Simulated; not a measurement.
# HfRu, a database entry at a rescaled volume

```
Ru Hf
1.0
     3.23223    0.00000    0.00000
     0.00000    3.23223    0.00000
     0.00000    0.00000    3.23223
Ru Hf
1 1
Direct
  0.50000 0.50000 0.50000
  0.00000 0.00000 0.00000
```

Level: PBE, no spin polarisation; 420 eV; 10×10×10 Γ-centred mesh; fermi-dirac occupations (width 0.1 eV); the program, fixed geometry.

- Formation energy: -0.77 eV an atom against the elements' usual phases (free molecules for gases, crystals otherwise, with no correction for O₂ or N₂), so it is bound against them; other compounds may still compete. Relaxing would lower it.
- Contacts: Ru–Hf at 2.80 Å: least valence density 0.31 e/Å³ and ELF 0.21 there. Ru–Ru at 3.23 Å: least valence density 0.24 e/Å³ and ELF 0.44 there. Hf–Hf at 3.23 Å: least valence density 0.18 e/Å³ and ELF 0.23 there. Both are smooth PAW fields, read partly inside the augmentation spheres.
- Stress: The pressure is 2.8 GPa (compression positive), so with the atoms held at these fractions the cell would first expand.
- Electronic structure: It is a metal, with about 0.4 states/eV a cell as the mean within 0.25 eV of the Fermi level, mostly Hf d (45 %) and Ru d (37 %).
- Charges: Bader charges in e: Hf +1.44, Ru -1.44. In the mean Hf gives up most and Ru takes most.

Origin: a database entry at a rescaled volume.

The run behind this (2 atoms in its input) took 12 s (wall time) on one thread (processor not recorded). The program was a development build.
